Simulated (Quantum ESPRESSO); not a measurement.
# AlN (P6_3mc) in Quantum ESPRESSO: further runs

Aim: see how the results for AlN move with the level of theory and the settings. Levels: LDA, PBE, PBE0-EpsX. Tasks: phonons, single point.

All numbers are computed with Quantum ESPRESSO 7.5; they aren't measurements. Logs are shortened: lines on timing, memory, paths and dates and some standing lists are left out, and cuts for length are marked.

### Step 1. The crystal as given

Symmetry: P6_3mc, No. 186, hexagonal system. The conventional cell has a = 3.113 Å, b = 3.113 Å, c = 4.981 Å, α = 90.00°, β = 90.00°, γ = 120.00°. Around Al (site symmetry 3m) lie 4 N at 1.89 Å. Around N (site symmetry 3m) lie 4 Al at 1.89 Å.

### Step 2. Phonons, LDA

The input, pw.in:

```
&CONTROL
  calculation = 'scf'
  prefix = 'pwscf'
  outdir = './tmp'
  pseudo_dir = './pseudo'
  tprnfor = .true.
  tstress = .true.
  disk_io = 'low'
/
&SYSTEM
  ibrav = 0
  nat = 4
  ntyp = 2
  ecutwfc = 84
  nbnd = 14
  occupations = 'smearing'
  smearing = 'fd'
  degauss = 0.00367493
/
&ELECTRONS
  conv_thr = 8d-10
  electron_maxstep = 120
  mixing_beta = 0.5
/
ATOMIC_SPECIES
Al    26.9815 Al.upf
N     14.0070 N.upf
CELL_PARAMETERS angstrom
   3.1130000000    0.0000000000    0.0000000000
  -1.5565000000    2.6959370820    0.0000000000
   0.0000000000    0.0000000000    4.9810000000
ATOMIC_POSITIONS crystal
Al     0.6666666667    0.3333333333    0.5000000000
Al     0.3333333333    0.6666666667    0.0000000000
N      0.6666666667    0.3333333333    0.8800000000
N      0.3333333333    0.6666666667    0.3800000000
K_POINTS automatic
6 6 4 0 0 1
```

The input, relax.in:

```
&CONTROL
  calculation = 'vc-relax'
  prefix = 'pwscf'
  outdir = './tmp'
  pseudo_dir = './pseudo'
  tprnfor = .true.
  tstress = .true.
  disk_io = 'low'
  nstep = 40
  forc_conv_thr = 0.0001
  etot_conv_thr = 1d-06
/
&SYSTEM
  ibrav = 0
  nat = 4
  ntyp = 2
  ecutwfc = 84
  nbnd = 14
  occupations = 'smearing'
  smearing = 'fd'
  degauss = 0.00367493
/
&ELECTRONS
  conv_thr = 8d-10
  electron_maxstep = 120
  mixing_beta = 0.5
/
&IONS
  ion_dynamics = 'bfgs'
/
&CELL
  cell_dynamics = 'bfgs'
  press = 0
  press_conv_thr = 0.2
/
ATOMIC_SPECIES
Al    26.9815 Al.upf
N     14.0070 N.upf
CELL_PARAMETERS angstrom
   3.1130000000    0.0000000000    0.0000000000
  -1.5565000000    2.6959370820    0.0000000000
   0.0000000000    0.0000000000    4.9810000000
ATOMIC_POSITIONS crystal
Al     0.6666666667    0.3333333333    0.5000000000
Al     0.3333333333    0.6666666667    0.0000000000
N      0.6666666667    0.3333333333    0.8800000000
N      0.3333333333    0.6666666667    0.3800000000
K_POINTS automatic
6 6 4 0 0 1
```

The input, scf2.in:

```
&CONTROL
  calculation = 'scf'
  prefix = 'pwscf'
  outdir = './tmp'
  pseudo_dir = './pseudo'
  tprnfor = .true.
  tstress = .true.
  disk_io = 'low'
/
&SYSTEM
  ibrav = 0
  nat = 4
  ntyp = 2
  ecutwfc = 84
  nbnd = 14
  occupations = 'fixed'
/
&ELECTRONS
  conv_thr = 1d-13
  electron_maxstep = 120
  mixing_beta = 0.5
  startingpot = 'file'
  startingwfc = 'file'
/
ATOMIC_SPECIES
Al    26.9815 Al.upf
N     14.0070 N.upf
CELL_PARAMETERS angstrom
   3.0822480565    0.0000000000    0.0000000000
  -1.5411240282    2.6693051177    0.0000000000
   0.0000000000    0.0000000000    4.9329950755
ATOMIC_POSITIONS crystal
Al     0.6666666667    0.3333333333    0.4990004618
Al     0.3333333333    0.6666666667   -0.0009995382
N      0.6666666667    0.3333333333    0.8809995382
N      0.3333333333    0.6666666667    0.3809995382
K_POINTS automatic
6 6 4 0 0 1
```

The input, ph.in:

```
phonons of AlN
&INPUTPH
  prefix = 'pwscf'
  outdir = './tmp'
  tr2_ph = 1d-16
  fildyn = 'dyn'
  niter_ph = 60
  alpha_mix(1) = 0.7
  epsil = .true.
/
0.0000000000 0.0000000000 0.0000000000
```

The input, dynmat.in:

```
&INPUT
  fildyn = 'dyn'
  asr = 'crystal'
  lperm = .true.
  filout = 'dynmat.eig'
/
```

The input, dynmat_lo.in:

```
&INPUT
  fildyn = 'dyn'
  asr = 'crystal'
  filout = 'dynmat_lo.eig'
  q(1) = 0
  q(2) = 0
  q(3) = 1
/
```

Potentials or basis: PseudoDojo 0.4.1 SR LDA standard.

Run with:

```
> OMP_NUM_THREADS=1 pw.x -in pw.in > pw.out
> OMP_NUM_THREADS=1 pw.x -in relax.in > relax.out
> OMP_NUM_THREADS=1 pw.x -in scf2.in > scf2.out
> OMP_NUM_THREADS=1 ph.x -in ph.in > ph.out
> OMP_NUM_THREADS=1 dynmat.x -in dynmat.in > dynmat.out
> OMP_NUM_THREADS=1 dynmat.x -in dynmat_lo.in > dynmat_lo.out
```

pw.out:

```text
This program is part of the open-source Quantum ESPRESSO suite
     for quantum simulation of materials; please cite
         "P. Giannozzi et al., J. Phys.:Condens. Matter 21 395502 (2009);
         "P. Giannozzi et al., J. Phys.:Condens. Matter 29 465901 (2017);
         "P. Giannozzi et al., J. Chem. Phys. 152 154105 (2020);
     in publications or presentations arising from this work. More details at

     Message from routine setup:
     using ibrav=0 with symmetry is DISCOURAGED, use correct ibrav instead

     G-vector sticks info
     --------------------
     sticks:   dense  smooth     PW     G-vecs:    dense   smooth      PW
     Sum         805     805    241                29383    29383    4685

     Using Slab Decomposition

     bravais-lattice index     =            0
     lattice parameter (alat)  =       5.8827  a.u.
     unit-cell volume          =     282.0993 (a.u.)^3
     number of atoms/cell      =            4
     number of atomic types    =            2
     number of electrons       =        16.00
     number of Kohn-Sham states=           14
     kinetic-energy cutoff     =      84.0000  Ry
     charge density cutoff     =     336.0000  Ry
     scf convergence threshold =      8.0E-10
     mixing beta               =       0.5000
     number of iterations used =            8  plain     mixing
     Exchange-correlation= SLA  PW   NOGX NOGC
                           (   1   4   0   0   0   0   0)

     celldm(1)=   5.882717  celldm(2)=   0.000000  celldm(3)=   0.000000
     celldm(4)=   0.000000  celldm(5)=   0.000000  celldm(6)=   0.000000

     crystal axes: (cart. coord. in units of alat)
               a(1) = (   1.000000   0.000000   0.000000 )
               a(2) = (  -0.500000   0.866025   0.000000 )
               a(3) = (   0.000000   0.000000   1.600064 )

     reciprocal axes: (cart. coord. in units 2 pi/alat)
               b(1) = (  1.000000  0.577350 -0.000000 )
               b(2) = (  0.000000  1.154701  0.000000 )
               b(3) = (  0.000000 -0.000000  0.624975 )

     PseudoPot. # 1 for Al read from file:
     Al.upf
     Pseudo is Norm-conserving + core correction, Zval =  3.0
     Generated using ONCVPSP code by D. R. Hamann
     Using radial grid of 1854 points,  6 beta functions with:
                l(1) =   0
                l(2) =   0
                l(3) =   1
                l(4) =   1
                l(5) =   2
                l(6) =   2

     PseudoPot. # 2 for N  read from file:
     N.upf
     Pseudo is Norm-conserving + core correction, Zval =  5.0
     Generated using ONCVPSP code by D. R. Hamann
     Using radial grid of 1058 points,  4 beta functions with:
                l(1) =   0
                l(2) =   0
                l(3) =   1
                l(4) =   1

     atomic species   valence    mass     pseudopotential
     Al                3.00    26.98150     Al( 1.00)
     N                 5.00    14.00700     N ( 1.00)

     12 Sym. Ops. (no inversion) found ( 6 have fractional translation)

   Cartesian axes

     site n.     atom                  positions (alat units)
         1        Al     tau(   1) = (   0.5000000   0.2886751   0.8000321  )
         2        Al     tau(   2) = (  -0.0000000   0.5773503   0.0000000  )
         3        N      tau(   3) = (   0.5000000   0.2886751   1.4080565  )
         4        N      tau(   4) = (  -0.0000000   0.5773503   0.6080244  )

     number of k points=    14  Fermi-Dirac smearing, width (Ry)=  0.0037
                       cart. coord. in units 2pi/alat
        k(    1) = (   0.0000000   0.0000000   0.0781219), wk =   0.0277778
        k(    2) = (   0.0000000   0.0000000   0.2343656), wk =   0.0277778
        k(    3) = (   0.0000000   0.1924501   0.0781219), wk =   0.1666667
        k(    4) = (   0.0000000   0.1924501   0.2343656), wk =   0.1666667
        k(    5) = (   0.0000000   0.3849002   0.0781219), wk =   0.1666667
        k(    6) = (   0.0000000   0.3849002   0.2343656), wk =   0.1666667
        k(    7) = (   0.0000000  -0.5773503   0.0781219), wk =   0.0833333
        k(    8) = (   0.0000000  -0.5773503   0.2343656), wk =   0.0833333
        k(    9) = (   0.1666667   0.2886751   0.0781219), wk =   0.1666667
        k(   10) = (   0.1666667   0.2886751   0.2343656), wk =   0.1666667
        k(   11) = (   0.1666667   0.4811252   0.0781219), wk =   0.3333333
        k(   12) = (   0.1666667   0.4811252   0.2343656), wk =   0.3333333
        k(   13) = (   0.3333333   0.5773503   0.0781219), wk =   0.0555556
        k(   14) = (   0.3333333   0.5773503   0.2343656), wk =   0.0555556

     Dense  grid:    29383 G-vectors     FFT dimensions: (  36,  36,  60)

     Initial potential from superposition of free atoms

     starting charge      15.9956, renormalised to      16.0000
     Starting wfcs are   16 randomized atomic wfcs

     Self-consistent Calculation

     iteration #  1     ecut=    84.00 Ry     beta= 0.50
     Davidson diagonalization with overlap
     ethr =  1.00E-02,  avg # of iterations =  4.0

     total energy              =     -51.00887193 Ry
     estimated scf accuracy    <       1.20119241 Ry

     iteration #  2     ecut=    84.00 Ry     beta= 0.50
     Davidson diagonalization with overlap
     ethr =  7.51E-03,  avg # of iterations =  2.0

     total energy              =     -51.34985059 Ry
     estimated scf accuracy    <       0.15927565 Ry

     iteration #  3     ecut=    84.00 Ry     beta= 0.50
     Davidson diagonalization with overlap
     ethr =  9.95E-04,  avg # of iterations =  1.4

     total energy              =     -51.37019869 Ry
     estimated scf accuracy    <       0.01011632 Ry

     iteration #  4     ecut=    84.00 Ry     beta= 0.50
     Davidson diagonalization with overlap
     ethr =  6.32E-05,  avg # of iterations =  5.7

     total energy              =     -51.37296909 Ry
     estimated scf accuracy    <       0.00639898 Ry

     iteration #  5     ecut=    84.00 Ry     beta= 0.50
     Davidson diagonalization with overlap
     ethr =  4.00E-05,  avg # of iterations =  1.4

     total energy              =     -51.37300066 Ry
     estimated scf accuracy    <       0.00083309 Ry

     iteration #  6     ecut=    84.00 Ry     beta= 0.50
     Davidson diagonalization with overlap
     ethr =  5.21E-06,  avg # of iterations =  4.6

     total energy              =     -51.37324148 Ry
     estimated scf accuracy    <       0.00001483 Ry

     iteration #  7     ecut=    84.00 Ry     beta= 0.50
     Davidson diagonalization with overlap
     ethr =  9.27E-08,  avg # of iterations =  2.7

     total energy              =     -51.37324223 Ry
     estimated scf accuracy    <       0.00000745 Ry

     iteration #  8     ecut=    84.00 Ry     beta= 0.50
     Davidson diagonalization with overlap
     ethr =  4.65E-08,  avg # of iterations =  1.3

     total energy              =     -51.37324251 Ry
     estimated scf accuracy    <       0.00000083 Ry

     iteration #  9     ecut=    84.00 Ry     beta= 0.50
     Davidson diagonalization with overlap
     ethr =  5.18E-09,  avg # of iterations =  2.1

     total energy              =     -51.37324269 Ry
     estimated scf accuracy    <       0.00000002 Ry

     iteration # 10     ecut=    84.00 Ry     beta= 0.50
     Davidson diagonalization with overlap
     ethr =  1.37E-10,  avg # of iterations =  3.8

     total energy              =     -51.37324270 Ry
     estimated scf accuracy    <          1.2E-09 Ry

     iteration # 11     ecut=    84.00 Ry     beta= 0.50
     Davidson diagonalization with overlap
     ethr =  7.44E-12,  avg # of iterations =  2.0

     End of self-consistent calculation

          k = 0.0000 0.0000 0.0781 (  3669 PWs)   bands (ev):

    -8.1327  -6.0977   0.9891   5.9807   5.9807   6.4445   6.5891   6.5891
    11.3333  13.3994  17.1610  17.7691  17.7691  19.2310

          k = 0.0000 0.0000 0.2344 (  3676 PWs)   bands (ev):

    -7.6626  -6.8528   2.4589   4.5648   6.1521   6.1521   6.4041   6.4041
    12.6704  13.4865  16.7848  17.5263  17.8623  17.8624

          k = 0.0000 0.1925 0.0781 (  3679 PWs)   bands (ev):

    -7.7817  -5.8897   1.3659   4.5723   5.1917   5.5922   6.4922   6.5258
    12.3991  14.4382  15.7552  16.4536  18.6170  18.6907

          k = 0.0000 0.1925 0.2344 (  3681 PWs)   bands (ev):

    -7.3347  -6.5763   2.5376   4.0297   5.1309   5.8337   5.8863   6.2047
    13.1435  14.1708  15.6400  16.3458  18.1313  18.6273

          k = 0.0000 0.3849 0.0781 (  3669 PWs)   bands (ev):

    -6.8729  -5.4998   1.9478   2.7819   3.4262   5.0041   5.9748   6.2105
    12.7101  13.3634  15.0320  16.8845  18.1073  18.1851

          k = 0.0000 0.3849 0.2344 (  3671 PWs)   bands (ev):

    -6.5155  -5.9513   1.8270   2.3867   4.5193   5.3140   5.7702   5.8082
    12.3332  13.0610  15.7976  16.6673  17.9551  18.6608

          k = 0.0000-0.5774 0.0781 (  3654 PWs)   bands (ev):

    -6.1347  -5.4664   1.2369   2.4014   3.6667   4.7582   5.2202   6.0623
    12.2175  12.5355  15.3428  16.6391  17.7526  18.8764

          k = 0.0000-0.5774 0.2344 (  3674 PWs)   bands (ev):

    -5.9212  -5.6392   1.0370   1.4854   4.8716   5.0890   5.6218   5.7124
    11.7061  12.4418  15.6953  16.4072  17.9972  18.8231

          k = 0.1667 0.2887 0.0781 (  3675 PWs)   bands (ev):

    -7.1454  -5.5830   1.9967   3.3938   3.5937   5.0096   5.8543   6.2536
    13.4931  14.0999  15.3511  15.8408  17.7227  18.3229

          k = 0.1667 0.2887 0.2344 (  3670 PWs)   bands (ev):

    -6.7542  -6.1180   2.2998   2.9346   4.6628   4.8874   5.4771   6.0095
    13.2900  13.7012  15.9516  16.1092  17.8363  18.2662

          k = 0.1667 0.4811 0.0781 (  3665 PWs)   bands (ev):

    -6.2114  -5.4051   1.7389   2.6058   3.5518   4.0684   5.2008   5.5235
    12.4876  13.8913  15.4092  16.5822  17.5168  18.5428

          k = 0.1667 0.4811 0.2344 (  3660 PWs)   bands (ev):

    -5.9692  -5.6312   1.5212   1.8812   3.8738   4.5191   5.2953   6.0118
    12.6479  13.4192  15.6406  16.3045  17.5378  18.1462

          k = 0.3333 0.5774 0.0781 (  3657 PWs)   bands (ev):

    -5.6046  -5.6046   2.0249   2.7480   2.7480   4.2151   4.7217   4.7217
    11.9723  15.0255  16.0508  16.0508  18.2588  18.2588

          k = 0.3333 0.5774 0.2344 (  3660 PWs)   bands (ev):

    -5.5688  -5.5688   2.0404   2.0404   2.5219   3.3901   5.8080   5.8080
    13.3790  14.6359  14.7922  14.7922  18.4804  18.4804

     the Fermi energy is     9.0946 ev

!    total energy              =     -51.37324270 Ry
     estimated scf accuracy    <          7.4E-12 Ry
     smearing contrib. (-TS)   =       0.00000000 Ry
     internal energy E=F+TS    =     -51.37324270 Ry

     The total energy is F=E-TS. E is the sum of the following terms:
     one-electron contribution =      -2.13670106 Ry
     hartree contribution      =      11.23510402 Ry
     xc contribution           =     -16.98519739 Ry
     ewald contribution        =     -43.48644828 Ry

     convergence has been achieved in  11 iterations

     Forces acting on atoms (cartesian axes, Ry/au):

     atom    1 type  1   force =     0.00000000    0.00000000   -0.00449012
     atom    2 type  1   force =    -0.00000000   -0.00000000   -0.00449012
     atom    3 type  2   force =     0.00000000   -0.00000000    0.00449012
     atom    4 type  2   force =     0.00000000    0.00000000    0.00449012

     Total force =     0.008980     Total SCF correction =     0.000000

     Computing stress (Cartesian axis) and pressure

          total   stress  (Ry/bohr**3)                   (kbar)     P=      -58.51
  -0.00043747   0.00000000   0.00000000          -64.35        0.00        0.00
   0.00000000  -0.00043747   0.00000000            0.00      -64.35        0.00
   0.00000000   0.00000000  -0.00031820            0.00        0.00      -46.81

=------------------------------------------------------------------------------=
   JOB DONE.
=------------------------------------------------------------------------------=
```

Run time: 4.6 min. Hardware: 1 thread of Arm Neoverse V2, shared host; peak memory 0.07 GiB.

Results:

- Free energy: -698.9924 eV
- Relaxed volume: 10.15 Å³/atom
- Relaxed cell: a = 3.082 Å, b = 3.082 Å, c = 4.933 Å, α = 90.00°, β = 90.00°, γ = 120.00°
- Space group after relaxing (to 0.05 Å): P6_3mc (No. 186)
- Pressure after relaxing: 0.0 GPa
- Electronic dielectric tensor (diagonal): 4.40, 4.40, 4.57
- Born charges (mean of the diagonal): Al +2.56; N -2.57 e
- Highest phonon frequency at Γ, LO-TO splitting left out: 736 cm⁻¹
- Static dielectric tensor (diagonal): 7.95, 7.95, 9.37

The path:
```tsv
step	energy change (eV)	largest force (eV/Å)	pressure (GPa)	volume (Å³)
1	0.0000	0.1154	-5.85	41.80
2	-0.0237	0.0342	0.13	40.57
3	-0.0238	0.0242	0.00	40.59
4	-0.0239	0.0119	-0.03	40.59
5	-0.0240	0.0000	-0.01	40.59
6	-0.0240	0.0000	0.00	40.59
```

Final structure:
```cif
data_structure
_symmetry_space_group_name_H-M 'P 1'
_symmetry_Int_Tables_number 1
_cell_length_a 3.0822
_cell_length_b 3.0822
_cell_length_c 4.9330
_cell_angle_alpha 90.000
_cell_angle_beta 90.000
_cell_angle_gamma 120.000
_cell_volume 40.59
loop_
_atom_site_label
_atom_site_type_symbol
_atom_site_fract_x
_atom_site_fract_y
_atom_site_fract_z
_atom_site_occupancy
Al1 Al 0.66667 0.33333 0.49900 1
Al2 Al 0.33333 0.66667 0.99900 1
N1 N 0.66667 0.33333 0.88100 1
N2 N 0.33333 0.66667 0.38100 1
```

Levels at points of the mesh, in eV from the valence-band top:
| k point | band 6 | band 7 | band 8 | band 9 | band 10 | band 11 |
| --- | --- | --- | --- | --- | --- | --- |
| (0.00, 0.00, 0.12) | -0.09 | 0.00 | 0.00 | 5.03 | 7.10 | 10.85 |

Phonon frequencies in cm⁻¹ (negative: imaginary):
| q point | frequencies |
| --- | --- |
| (0.000, 0.000, 0.000) | -3 -3 -1 242 242 555 625 673 673 684 684 736 |

Electronic dielectric tensor:
```
4.40 0.00 0.00
0.00 4.40 0.00
0.00 0.00 4.57
```

Born effective charge tensors (e):
atom 1, Al
```
2.50 0.00 0.00
0.00 2.50 0.00
0.00 0.00 2.67
```
atom 2, Al
```
2.50 0.00 0.00
0.00 2.50 0.00
0.00 0.00 2.67
```
atom 3, N
```
-2.52  0.00  0.00
 0.00 -2.52  0.00
 0.00  0.00 -2.67
```
atom 4, N
```
-2.52  0.00  0.00
 0.00 -2.52  0.00
 0.00  0.00 -2.67
```

Optical modes at Γ, degenerate ones joined, polar ones without the macroscopic field:
```tsv
cm⁻¹	components	symmetry	active in	IR intensity, summed ((D/Å)²/amu)
242	2	E2	Raman	0.00
555	1	B1	silent	0.00
625	1	A1	IR and Raman	35.69
673	2	E2	Raman	0.00
684	2	E1	IR and Raman	63.26
736	1	B1	silent	0.00
```

Zone-centre frequencies without and with the macroscopic field along z (cm⁻¹):
```tsv
	optical modes in rising order
without	242 242 555 625 673 673 684 684 736
with the field	242 242 555 673 673 684 684 736 895
```

Static dielectric tensor, electrons and zone-centre modes:
```
7.95 0.00 0.00
0.00 7.95 0.00
0.00 0.00 9.37
```

(Continued in part 2 of 3.)
